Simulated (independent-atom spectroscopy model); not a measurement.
**Simulated characterisation of KMgSb**

Density 3.238 g/cm³ (from a cell in the Crystallography Open Database); formula mass 185 g/mol; mass fractions K 21.1 %, Mg 13.1 %, Sb 65.8 %.

**Ion backscattering.** Calculated for a thin film: kinematic factor at the mean atomic weight, Rutherford cross section in the laboratory frame with L'Ecuyer screening, area = atoms × cross section. Energy loss, isotope splitting and nuclear resonances are left out, resolution is ideal, and atoms about as light as the ion give no peak.

Conditions: 2 MeV ⁴He ions, scattering angle 150°.

```csv
energy (keV),assignment,relative intensity,kinematic factor,cross section (b/sr)
1075,Mg,5.3,0.5376,0.204
1363,K,13.7,0.6815,0.526
1769,Sb,100.0,0.8845,3.83
```

**Neutron scattering length density.** Calculated from tabulated bound coherent scattering lengths (real part) and cross sections, with absorption scaled as 1/v; nuclear scattering only.

Wavelength 6 Å.

* Scattering length density: 1.54 × 10⁻⁶ Å⁻²
* Critical q: 0.00880 Å⁻¹
* Absorption coefficient: 0.249 cm⁻¹
* Incoherent coefficient: 0.00369 cm⁻¹
* N × coherent cross section (no crystal structure): 0.0971 cm⁻¹
* 1/e length, absorption and incoherent: 39.6 mm
* X-ray scattering length density at Cu Kα (rₑNΣf₁, Henke): 24.5 × 10⁻⁶ Å⁻²
